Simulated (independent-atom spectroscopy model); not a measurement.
## Ba₃Lu₄O₉: photoelectron survey

Material: Ba₃Lu₄O₉, density 8.028 g/cm³ (from a cell in the Crystallography Open Database). Peak areas are calculated for a homogeneous solid (computed cross sections, dipole angular factors, TPP-2M paths, tabulated binding energies of the elements, no chemical shifts). The TPP-2M gap parameter is set to 0, which shortens the paths if the solid is an insulator. Listed are full shells bound by more than 14 eV, with kinetic energy above 150 eV and area above 1 % of the strongest (a doublet is listed only if both partners pass the cuts on binding and kinetic energy, and then whole if its stronger partner passes 1 %); Auger lines and the 2s levels of N, O and F are left out, and shallow levels are bands in real solids.

Conditions: photon energy 1486.7 eV, 54.7° between source and analyser.

```csv
binding energy (eV),assignment,relative intensity
14.8,Ba 5p3/2,2.7
17.0,Ba 5p1/2,1.4
26.7,Lu 5p3/2,5.8
30.3,Ba 5s,1.4
33.6,Lu 5p1/2,2.7
57.3,Lu 5s,2.9
89.9,Ba 4d5/2,22.6
92.6,Ba 4d3/2,15.7
178.6,Ba 4p3/2,16.9
192.0,Ba 4p1/2,8.2
196.3,Lu 4d5/2,69.5
206.1,Lu 4d3/2,48.0
253.5,Ba 4s,6.7
359.2,Lu 4p3/2,35.6
412.4,Lu 4p1/2,14.6
506.8,Lu 4s,11.8
532.0,O 1s,42.9
780.5,Ba 3d5/2,100.0
795.7,Ba 3d3/2,68.1
1063.0,Ba 3p3/2,33.2
1137.0,Ba 3p1/2,13.5
1293.0,Ba 3s,6.9
```
